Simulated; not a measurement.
Runs of the program on LaS. Symmetry: Fm-3m, No. 225, cubic system. Conventional cell: a = 5.854 Å, b = 5.854 Å, c = 5.854 Å, α = 90.00°, β = 90.00°, γ = 90.00°. La (site symmetry m-3m) has 6 S at 2.93 Å as nearest neighbours. S (site symmetry m-3m) has 6 La at 2.93 Å as nearest neighbours.

| task | level | spin | cell | k mesh | cutoff (eV) | points for each segment of the path | gap on the mesh (eV) | pressure (GPa) | relaxed volume (Å³/atom) |
| --- | --- | --- | --- | --- | --- | --- | --- | --- | --- |
| band structure | RPBE | off | as given | 8 × 8 × 8 | 420 | 14 | none | 3.2 | - |
| relaxation of cell and atoms | LDA | off | relaxed | 8 × 8 × 8 | 420 | - | - | 0.0 | 24.00 |
| relaxation of cell and atoms | PBEsol | off | relaxed | 8 × 8 × 8 | 420 | - | none | 0.0 | 24.47 |
| band structure | LDA | SOC, no magnetisation | as given | 6 × 6 × 6 | 420 | 14 | none | -3.9 | - |
| relaxation of cell and atoms | revPBE | off | relaxed | 8 × 8 × 8 | 420 | - | - | 0.0 | 25.90 |
| relaxation of cell and atoms | RPBE | off | relaxed | 8 × 8 × 8 | 420 | - | - | 0.0 | 26.08 |
| band structure | PBEsol | off | as given | 8 × 8 × 8 | 420 | 14 | none | -2.1 | - |
| band structure | revPBE | off | as given | 8 × 8 × 8 | 420 | 14 | none | 2.6 | - |
| band structure | BLYP | off | as given | 8 × 8 × 8 | 420 | 14 | none | 5.8 | - |
| band structure | PBEsol | SOC, no magnetisation | as given | 6 × 6 × 6 | 420 | 14 | none | (b) | - |
| band structure | r2SCAN | off | as given | 8 × 8 × 8 | 500 | 14 | none | 1.6 | - |
| relaxation of cell and atoms | BLYP | off | relaxed | 8 × 8 × 8 | 420 | - | - | 0.0 | (a) |

Alike in all rows: potentials or basis built-in PAW; smearing fermi-dirac 0.05 eV.

Q: Estimate the missing entries.

A: (a) 26.90; (b) -2.2.

Caveats: the PAW data sets come from PBE, with cores solved anew for the run's functional, which leaves a small shift of forces and pressure; spin-orbit coupling is left out, which moves the levels of the heavy elements (some runs); the plane-wave basis is chosen anew once the cell has moved, so the energies of steps on either side of that aren't comparable (some runs); the magnetic or orbital state may not be the lowest (some runs).

A k mesh can miss the band edges, and rows without SOC leave out spin-orbit coupling on La.

A gap of «none» marks a metal or a gap under the smearing width.

Runs at the PBE level aren't shown here.

Timing: 12 timed runs behind this (inputs of 2 atoms) took 1.8 to 21 s of wall time each (median 3.6 s), on 2 threads of Arm Neoverse V1. Among them: revPBE band structure, 1.8 s; PBEsol band structure, 1.9 s; LDA cell relaxation, 3.3 s; PBEsol cell relaxation, 3.8 s; r2SCAN band structure, 5.6 s; PBEsol band structure with spin-orbit coupling, 21 s. Launch command: `dft run input.yaml --threads 2 --pin off --max-ram 5632MiB --backend cpu --events-out ev --progress --plain --runs-dir out`. The times give a sense of scale, and aren't a controlled comparison. The hosts were shared with other jobs. The program was a development build.
